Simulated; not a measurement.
A crystal relaxed with r2SCAN in a PAW code has space group P6_222 (No. 180) and a = 4.579 Å, c = 6.610 Å.

```
atom  site       x       y       z
  Xx    6j  0.8364  0.6728  0.5000
   W    3d  0.0000  0.5000  0.1667
```

r2SCAN gives an indirect gap of 0.13 eV, from L to M; the least direct gap is 0.83 eV at M. HSE06 gives an indirect gap of 0.44 eV, from L to M; the least direct gap is 1.14 eV at M. Meshes: r2SCAN 6×6×4, HSE06 6×6×2.

Q: Which element is Xx?
A. Ge
B. Si
C. C
D. Pb

A: B. Xx is Si: WSi2 (P6_222) from a database of computed structures. Si is surrounded by 5 Si at 2.56–2.67 Å and 5 W at 2.58–2.67 Å; W is surrounded by 10 Si at 2.58–2.67 Å.

Spin-unpolarised throughout; all numbers are computed.

No spin-orbit coupling is included; it can move band edges with weight on the heavy atoms by tenths of an eV.

The meshes of the hybrids are coarse, so their gaps aren't converged to the digits shown.

Timing: 7 timed runs behind this (inputs of 9 atoms) took 4 to 82 s of wall time each (median 14 s), on 2 threads of AMD EPYC 7R13 (Zen 3), plus one NVIDIA H100 GPU for 2 of the runs. The hosts were shared, and the program was a development build.
